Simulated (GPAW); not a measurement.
TaRu:

```
Ta Ru
1.0
     1.65412   -2.34161    0.00000
     1.65412    2.34161    0.00000
     0.00000    0.00000    4.16242
Ta Ru
1 1
Direct
  0.50000 0.50000 0.50000
  0.00000 0.00000 0.00000
```

The cell comes from a database or a generator and needn't be the stable form of this composition.

Base run:

| Item | Value |
| --- | --- |
| Program | GPAW 26.7.0 |
| Functional | PBEsol |
| Potentials or basis | PAW data sets generated in the run's folder for this functional |
| Cutoff | 600 eV |
| Basis | pw |
| k mesh | 8 × 8 × 5 |
| Occupations | fermi-dirac, width 0.05 eV |
| Spin | no spin polarisation |

Its results: pressure -8.5 GPa.

Task: The run is repeated on the same cell with these changes: functional from PBEsol to LDA; potentials or basis from PAW data sets generated in the run's folder for this functional to the program's PAW data sets (release 1.2.1) made for this functional. What comes out?

Result: Pressure -14.2 GPa.

Not every run made on this cell is shown here.

Wall times with 2 atoms in the input: LDA band structure, 63 s; PBEsol band structure, 70 s. They ran on one thread of Arm Neoverse V1. This isn't a like-for-like benchmark. The hosts were shared, so the times are rough.
